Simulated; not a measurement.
**Mn$_{3}$O$_{4}$: a scan of SCF settings**

System: Mn$_{3}$O$_{4}$, the coordinates of a database entry, unrelaxed (space group I4_1/amd); the cell holds 14 atoms. Forces or pressure are large there, so the entry is far from the computed equilibrium and may be faulty or of a sample under other conditions, or the chosen U doesn't suit it. Source: COD entry 1514240; it may be a high-temperature, high-pressure or metastable form.

```
CELL_PARAMETERS angstrom
-2.88000 2.88000 4.73000
2.88000 -2.88000 4.73000
2.88000 2.88000 -4.73000
ATOMIC_POSITIONS crystal
Mn 0.00000 0.00000 0.00000
Mn 0.75000 0.25000 0.50000
Mn 0.87500 0.62500 0.25000
Mn 0.37500 0.62500 0.25000
Mn 0.37500 0.62500 0.75000
Mn 0.37500 0.12500 0.75000
O 0.59800 0.38400 0.21400
O 0.13400 0.42000 0.28600
O 0.17000 0.38400 0.78600
O 0.13400 0.84800 0.71400
O 0.15200 0.86600 0.28600
O 0.61600 0.40200 0.78600
O 0.58000 0.86600 0.71400
O 0.61600 0.83000 0.21400
```

Atoms are numbered from 1 in the order listed.

These are results of an electronic-structure code, DFT, r2SCAN+U, PAW, plane waves, scalar-relativistic, not measurements.

| Setting | Value |
| --- | --- |
| Hubbard term (Dudarev form) | U − J = 3.1 eV on Mn d, on Löwdin-orthonormalised all-electron atomic orbitals |
| Plane-wave cutoff | 500 eV |
| k-point mesh | 3×3×4 (Γ-centred) |
| Occupations | Fermi–Dirac smearing, 0.02 eV |
| Valence electrons | 138 |
| Spin | collinear, starting moments Mn1 4.50, Mn2 4.50, Mn3 4.50, Mn4 4.50, Mn5 4.50, Mn6 4.50 μB |

Moments by site are taken inside atomic spheres; the rest lies between them.

The starting density is a sum of atomic densities. β is the mixing step of the charge; the magnetisation has a step of its own, which the program sets unless it is named.

A static U favours moments and orbital order; the result depends on U and need not be the measured state. Only one magnetic start was run, with no search, so the state need not be the lowest.

The mesh has less symmetry than the lattice, which lowers the symmetry of the run.

The run was started with:
```sh
dft run input.yaml --threads 2 --pin off --max-ram 5120MiB --backend cpu --events-out ev --progress --plain --runs-dir out
```

Machine: 2 threads of Arm Neoverse V2, on a shared host.

One run per row. The search for lower states is off throughout, and rows that name a mixer don't switch to direct minimisation unless they say so. “A, then B” is a new run with the settings A changed by B. Counts include iterations that the program adds to test a close or to solve more bands, and some failed runs stop two short of their limit.

| settings | iteration limit | outcome | wall time (s) | result against the default run |
| --- | --- | --- | --- | --- |
| default SCF settings | default | converged in 15 iterations | 60 | reference |
| cold smearing, width 0.15 eV | 70 | converged in 16 iterations | 50 | free energy unchanged, zero-width estimate unchanged |
| cutoff in an unknown unit | default | input refused | 0.02 | YAML parse error: error: line 28 column 12: unknown unit factor `ev/atom` [...] |
| 2 bands beyond the filled ones | 70 | input refused | 0.12 | inconsistent input (scf.n_extra_bands): n_bands = 71 cannot host the net starting moment ∣Σ_I m_I∣ = 27.0000 μB: [...] |
| 2 bands beyond the filled ones, then 12 bands beyond the filled ones | 70 | input refused | 0.12 | inconsistent input (scf.n_extra_bands): n_bands = 81 cannot host the net starting moment ∣Σ_I m_I∣ = 27.0000 μB: [...] |
| density-residual threshold 1e-11 eV | default | converged in 22 iterations | 73 | the same free energy |
| Broyden, β 0.4, magnetisation mixing 1.6 | 70 | converged in 15 iterations | 49 | the same free energy |
| Broyden, β 0.4, magnetisation mixing 0.4 | 70 | converged in 13 iterations | 43 | the same free energy |
| linear mixing, β 0.2, Kerker | 70 | not converged after 70 iterations | 140 | slow |
| linear mixing, β 0.2, Kerker, then iteration limit raised to 200 | 200 | converged in 94 iterations | 190 | the same free energy |
| linear mixing, β 0.2, Kerker, then mixing history raised to 8 | 70 | converged in 21 iterations | 61 | the same free energy |
| linear mixing, β 0.2, Kerker, then β raised to 0.5 | 70 | not converged after 70 iterations | 230 | slow |
| linear mixing, β 0.2, Kerker, then a switch to direct minimisation allowed after 20 iterations, with a limit of 70 | 70 | converged in 27 iterations | 200 | the same free energy |
| Broyden, β 0.7, preconditioner Kerker scaled by the density of states | 70 | converged in 14 iterations | 57 | the same free energy |
| fixed occupations | 70 | input refused | 0.12 | inconsistent input (scf.occupations.method, magnetization): a σ = 0 step fill (method: fixed, or a smearing width below the step floor) with no hard lock on the total moment puts the same N_el/2 bands in each spin channel, [...] |
| fixed occupations, then Fermi–Dirac smearing of 0.1 eV | 70 | converged in 18 iterations | 62 | free energy unchanged, zero-width estimate unchanged |

With the default settings (Broyden mixing, preconditioner Resta) the run converges, ferromagnetic, site moments Mn1 4.14, Mn2 4.14, Mn3 3.38, Mn4 3.38, Mn5 3.38, Mn6 3.38 μB, total 26.00 μB per cell, a gap of 1.25 eV on the k-mesh. At the default threshold and band count the same state takes 13 iterations at best (“Broyden, β 0.4, magnetisation mixing 0.4”) and 94 at worst (“linear mixing, β 0.2, Kerker, then iteration limit raised to 200”). 6 of 16 runs gave no result.
